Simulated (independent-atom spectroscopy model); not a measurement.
Simulated microprobe data: single-scattering Monte Carlo (8000 tracks, Dirac elastic cross sections, Joy-Luo stopping), k-ratios against notional pure-element standards, absorption on the way out, no fluorescence or Coster-Kronig feeding. H to Be give no line.

Q: At 15 keV and take-off angle 40° a compound of density 7.261 g/cm³ gives the k-ratios Hf Lα 0.219, Ge Lα 0.0522, Te Lα 0.639. It holds only these elements. What is its simplest formula?

A: The composition follows by iterating the matrix correction: HfGeTe₄, with mass fractions Hf 23.4 %, Ge 9.5 %, Te 67.0 %. The matrix corrections, mass fraction over k-ratio, are Hf 1.07, Ge 1.83, Te 1.05; the escaping fractions of the generated X-rays are Hf 0.96, Ge 0.35, Te 0.88.

Run: 0.74 s of CPU time on 1 thread of Intel(R) Xeon(R) Processor @ 2.60GHz (shared host), peak memory 0.87 GiB. The time includes the standards where they had not yet been cached.
